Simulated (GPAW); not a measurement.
HfB:

```
Hf B
1.0
     0.00000    2.31000    2.31000
     2.31000    0.00000    2.31000
     2.31000    2.31000    0.00000
Hf B
1 1
Direct
  0.50000 0.50000 0.50000
  0.00000 0.00000 0.00000
```

| Quantity | Value |
| --- | --- |
| Program | GPAW 26.7.0 |
| Task | single point |
| Functional | PBE |
| Potentials or basis | GPAW PAW data sets (gpaw-data 1.2.1) |
| Cutoff | 800 eV |
| Basis | pw |
| k mesh | 10 × 10 × 10 |
| Occupations | fermi-dirac, width 0.05 eV |
| Spin | no spin polarisation |

On this cell: pressure 31.9 GPa; largest force zero by symmetry; band gap on the k mesh none (metal or under the smearing width).

The same run follows on a disturbed copy (atoms moved at random, drawn with an rms of 0.05 Å):

```xyz
2
Lattice="0.0000 2.3100 2.3100 2.3100 0.0000 2.3100 2.3100 2.3100 0.0000" Properties=species:S:1:pos:R:3 pbc="T T T"
Hf    2.3559    2.3221    2.3290
B    -0.0290   -0.0389   -0.0347
```

Question: What changes?

Answer: The energy (extrapolated to zero smearing) moves by +30.6 meV/atom; pressure 32.7 GPa; largest force 1.196 eV/Å; band gap on the k mesh none (metal or under the smearing width).

Forces in eV/Å, atoms in the order of the input:
```
Hf  -0.855 -0.576 -0.607
B    0.855  0.576  0.607
```

Stress tensor (GPa, compression positive):
```
33.26 -0.56 -0.59
-0.56 32.32 -0.39
-0.59 -0.39 32.41
```

Caveats: the pressure on the cell as given is tens of GPa (some runs).

Run times: of two timed runs behind this (PBE single point; inputs of 2 atoms), the shorter needed 19 s of wall time and the longer 2.9 min, on one thread of Arm Neoverse V2 or Intel Xeon Platinum 8488C (Sapphire Rapids). The hosts were shared with other jobs.
